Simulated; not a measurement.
YP, DFT, LDA, PAW with the program's default frozen-core files, scalar-relativistic, run on 1 thread of Arm Neoverse V1 on a shared host.

The cell is COD entry 1537922, as deposited and not checked against the literature; nothing was relaxed. The listed cell was then made from it by scaling, straining or moving an atom.

Command: `dft run input.yaml --threads 1 --pin off --max-ram 2048MiB --backend cpu --events-out ev --progress --plain --runs-dir out`

```yaml
crystal:
  lattice:
    - [0.0, 2.792738553, 2.792738553]
    - [2.792738553, 0.0, 2.792738553]
    - [2.792738553, 2.792738553, 0.0]
  atoms:
    - { symbol: "Y", position: [0.5, 0.5, 0.5] }
    - { symbol: P, position: [0.0, 0.0, 0.0] }
kpoints:
  mp_grid: { grid: [10, 10, 10] }
scf:
  occupations: { method: fermi_dirac, width: 0.05 }
hamiltonian:
  xc: lda
  pseudopotentials: { kind: paw }
output:
  forces: true
  stress: true
  eigenvalues: true
  efg: { contact_densities: true }
  write_density: true
  write_potential: true
  elf: true
  volumetric_format: npy
```

Problem. How large is the problem that the program sets up?

Solution. 47 irreducible k-points, 869 plane waves at Γ, 12 bands.

Problem. About how long does it take, and how much memory does it use?

Solution. 3.9 s of wall time for 6 SCF iterations, with a peak of 0.35 GiB. Times on shared machines scatter by tens of per cent.

Problem. And the same cell and mesh by LAPW (all electrons), asked for forces, stress, eigenvalues, on the same hardware?

Solution. 7.5 s, peak memory 0.27 GiB.
